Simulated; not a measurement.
## Calculated gradients around a point defect for GaP with Hf replacing Ga

Defect: Hf replacing Ga, cell charge +1, 54 atoms; a supercell of GaP (zinc blende type, F-43m) built from a COD entry, with the ions relaxed around the defect (PBE).

Space group F-43m (No. 216); a = 16.3515 Å.

| site | Wyckoff | site symmetry | x | y | z |
| --- | --- | --- | --- | --- | --- |
| Hf | 4a | -43m | 0.0000 | 0.0000 | 0.0000 |
| Ga2 | 48h | ..m | 0.1686 | 0.0016 | 0.1686 |
| Ga5 | 16e | .3m | 0.3338 | 0.8338 | 0.1662 |
| Ga9 | 16e | .3m | 0.6668 | 0.6668 | 0.3332 |
| Ga15 | 24f | 2.mm | 0.5000 | 0.6662 | 0.5000 |
| P28 | 16e | .3m | 0.0875 | 0.9125 | 0.0875 |
| P29 | 24g | 2.mm | 0.2500 | 0.9161 | 0.2500 |
| P33 | 48h | ..m | 0.5833 | 0.7495 | 0.4167 |
| P41 | 16e | .3m | 0.4168 | 0.5832 | 0.4168 |
| P54 | 4c | -43m | 0.7500 | 0.2500 | 0.7500 |

One atom of each set is listed; the run and its k-mesh use a cell of 54 atoms with edges of 11.56, 11.56, 11.56 Å.

All values are calculated (DFT, PBE, plane waves and PAW, scalar-relativistic, 420 eV cutoff, Γ-centred 2×2×2 k-points, Fermi–Dirac smearing 0.01 eV, cell charge +1), not measured.

C_Q = eQV_zz/h, which is 24.18 MHz for Q = 1 b and V_zz = 10²¹ V/m²; η = (V_xx − V_yy)/V_zz.

Moments used: Q(177Hf) = 3365 mb; Q(69Ga) = 171.0 mb. A dash for C_Q marks nuclei without such a moment.

Problem. List the sites by distance from the defect with their parameters.

Solution. The run is not spin-polarised.

```tsv
site	atoms alike	distance (Å)	to the next image (Å)	V_zz (10²¹ V/m²)	η	C_Q (MHz)
Hf	1	0.00	11.56	0.00	–	0
P28	4	2.48	9.64	-5.43	0.00	–
Ga2	12	3.90	7.66	2.79	0.14	11.5
P33	12	4.53	8.06	0.37	0.51	–
Ga15	6	5.46	8.62	-0.30	0.71	-1.25
P29	6	5.94	5.94	0.32	0.98	–
Ga5	4	6.68	6.68	-0.59	0.00	-2.43
P41	4	7.08	7.08	0.055	0.00	–
```

The nearest sites are listed, then the nearest (where missing) and the farthest of each element: 8 of 10 sites, with |V_zz| up to 0.21 on the others.

In the pure host every site is cubic and has no gradient, so all of these come from the defect and its images.

The impurity has 4 P at 2.48 Å.

The defect repeats with the cell of 54 atoms, so it feels its images. P29, Ga5 and P41 lie about as near to a second image as to the first, so V_zz and η there (zeros too) aren't those beside a lone defect. The relaxation keeps the site symmetry -43m of the start, so the impurity can't leave its site; a start off the site could end lower. A uniform background compensates the cell's charge. Without spin–orbit coupling the gradients at and beside Hf can be off by some per cent, at some sites by more. Where η is near 1 the sign of V_zz means little.

Timing: a run of the calculation behind this (54 atoms in its input) needed 79 s on 4 threads of Arm Neoverse V2, with a peak memory of 5.2 GiB. Command: `dft run input.yaml --threads 4 --pin off --max-ram 8192MiB --backend cpu --events-out ev --progress --plain --runs-dir out`. The machine was shared, so the time is rough. The program was a development build.
